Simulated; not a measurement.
Point defect: I on a F site in LiF

All numbers below come from DFT PBE, scalar-relativistic, plane waves, PAW. (420 eV cutoff, 2×2×2 k-mesh, shifted by half a step, Gaussian smearing of 0.01 eV, collinear spin in charge +1, -1 alone)

Host crystal, relaxed:

```yaml
crystal:
  lattice:
    - [0.00000, 2.03409, 2.03409]
    - [2.03409, 0.00000, 2.03409]
    - [2.03409, 2.03409, 0.00000]
  atoms:
    - { symbol: Li, position: [0.00000, 0.00000, 0.00000] }
    - { symbol: F, position: [0.50000, 0.50000, 0.50000] }
```

Supercell of 40 atoms, rows in host cell vectors: 1 2 -3; -3 0 1; 0 1 2. Atoms relax at the host's cell, keeping the symmetry that the supercell leaves at the site. The cell is small, so energies carry finite-size errors of tenths of an eV. The host's Kohn–Sham gap is 8.83 eV.

Spin-orbit coupling is left out, which matters for the bands and energies of heavy elements. Starting moments were lost in some runs.

Defect: I on a F site, charge 0.

Command:

```bash
dft run input.yaml --threads 4 --pin off --max-ram 6144MiB --backend cpu --events-out ev --progress --plain --runs-dir out
```

The input:

```yaml
crystal:
  lattice:
    - [-2.0340907784, -4.0681815568, 6.1022723352]
    - [2.0340907784, -4.0681815568, -6.1022723352]
    - [6.1022723352, 4.0681815568, 2.0340907784]
  atoms:
    - { symbol: Li, position: [0.55, 0.85, 0.9] }
    - { symbol: Li, position: [0.4, 0.8, 0.2] }
    - { symbol: Li, position: [0.25, 0.75, 0.5] }
    - { symbol: Li, position: [0.0, 1.0, 0.0] }
    - { symbol: Li, position: [0.85, 0.95, 0.3] }
    - { symbol: Li, position: [0.7, 0.9, 0.6] }
    - { symbol: Li, position: [0.65, 0.55, 0.7] }
    - { symbol: Li, position: [0.5, 0.5, 0.0] }
    - { symbol: Li, position: [0.35, 0.45, 0.3] }
    - { symbol: Li, position: [0.2, 0.4, 0.6] }
    - { symbol: Li, position: [0.1, 0.7, 0.8] }
    - { symbol: Li, position: [0.95, 0.65, 0.1] }
    - { symbol: Li, position: [0.8, 0.6, 0.4] }
    - { symbol: Li, position: [0.15, 0.05, 0.7] }
    - { symbol: Li, position: [0.6, 0.2, 0.8] }
    - { symbol: Li, position: [0.45, 0.15, 0.1] }
    - { symbol: Li, position: [0.3, 0.1, 0.4] }
    - { symbol: Li, position: [0.05, 0.35, 0.9] }
    - { symbol: Li, position: [0.9, 0.3, 0.2] }
    - { symbol: Li, position: [0.75, 0.25, 0.5] }
    - { symbol: I, position: [0.45, 0.65, 0.6] }
    - { symbol: F, position: [0.3, 0.6, 0.9] }
    - { symbol: F, position: [0.15, 0.55, 0.2] }
    - { symbol: F, position: [0.9, 0.8, 0.7] }
    - { symbol: F, position: [0.75, 0.75, 0.0] }
    - { symbol: F, position: [0.6, 0.7, 0.3] }
    - { symbol: F, position: [0.55, 0.35, 0.4] }
    - { symbol: F, position: [0.4, 0.3, 0.7] }
    - { symbol: F, position: [0.25, 0.25, 0.0] }
    - { symbol: F, position: [0.1, 0.2, 0.3] }
    - { symbol: F, position: [0.0, 0.5, 0.5] }
    - { symbol: F, position: [0.85, 0.45, 0.8] }
    - { symbol: F, position: [0.7, 0.4, 0.1] }
    - { symbol: F, position: [0.05, 0.85, 0.4] }
    - { symbol: F, position: [0.5, 0.0, 0.5] }
    - { symbol: F, position: [0.35, 0.95, 0.8] }
    - { symbol: F, position: [0.2, 0.9, 0.1] }
    - { symbol: F, position: [0.95, 0.15, 0.6] }
    - { symbol: F, position: [0.8, 0.1, 0.9] }
    - { symbol: F, position: [0.65, 0.05, 0.2] }
  host:
    lattice:
      - [0.0, 2.0340907784, 2.0340907784]
      - [2.0340907784, 0.0, 2.0340907784]
      - [2.0340907784, 2.0340907784, 0.0]
    atoms:
      - { symbol: Li, position: [0.0, 0.0, 0.0] }
      - { symbol: F, position: [0.5, 0.5, 0.5] }
basis:
  ecutwfc: 420
  xc_grid: 2
kpoints:
  mp_grid: { grid: [2, 2, 2], shift: [0.5, 0.5, 0.5] }
hamiltonian:
  xc: pbe
scf:
  occupations: { method: gaussian, width: 0.01 }
output:
  forces: true
  stress: false
  eigenvalues: true
  charged_corrections:
    defect_position: [0.45, 0.65, 0.6]
    epsilon: [[11.1012, 0.0, 0.0], [0.0, 11.1012, 0.0], [0.0, 0.0, 11.1012]]
relax:
  adjacent_minimum: "off"
  f_tol: 0.025
  max_steps: 45
```

From the output:

```
Warning: RAYON_NUM_THREADS=4 ignored (pool sized by the plan → 4); use --threads N
Crystal: 40 atoms, lattice volume = 336.644 Å³
Basis set: ecut = 420 eV, 6609 PW (Γ), exchange–correlation on 108×108×108 points (8 copies of the dense FFT grid, shifted against one another)
Bands: 145, of which v1, the nominal top of the filled ones, is band 105 counted from 1 (104 counted from 0)
Symmetry: 8 space group operations
Space group: I4/m (ITA 87), of the structure as read, at distance tolerance 7.0e-5 Å
k-points: 3 of 8
relax step   1: F+E_penalty+E_count = -27017.42979780 eV  Δ(F+E_penalty+E_count) = +0.000e0 eV  max|allowed force component| = 4.778e0 eV/Å  Δτ_max = 0.0000 Å
relax step   2: F+E_penalty+E_count = -27021.20172888 eV  Δ(F+E_penalty+E_count) = -3.772e0 eV  max|allowed force component| = 1.850e0 eV/Å  Δτ_max = 0.1940 Å
relax step   3: F+E_penalty+E_count = -27022.14743942 eV  Δ(F+E_penalty+E_count) = -9.457e-1 eV  max|allowed force component| = 1.252e0 eV/Å  Δτ_max = 0.1350 Å
relax step   4: F+E_penalty+E_count = -27022.38521341 eV  Δ(F+E_penalty+E_count) = -2.378e-1 eV  max|allowed force component| = 6.279e-1 eV/Å  Δτ_max = 0.1154 Å
relax step   5: F+E_penalty+E_count = -27022.44849405 eV  Δ(F+E_penalty+E_count) = -6.328e-2 eV  max|allowed force component| = 1.320e-1 eV/Å  Δτ_max = 0.0426 Å
relax step   6: F+E_penalty+E_count = -27022.45376375 eV  Δ(F+E_penalty+E_count) = -5.270e-3 eV  max|allowed force component| = 1.183e-2 eV/Å  Δτ_max = 0.0151 Å
relax step   7: F+E_penalty+E_count = -27022.45376384 eV  Δ(F+E_penalty+E_count) = -9.013e-8 eV  max|allowed force component| = 1.179e-2 eV/Å  Δτ_max = 0.0000 Å
SCF converged after 2 iterations
Free energy (F): -27022.453764 eV
E sigma→0 (E₀):  -27022.453764 eV
Fermi energy:    7.788519 eV
```

The relaxation gained 5.02 eV in 7 steps. The run took roughly 2.3 core-minutes.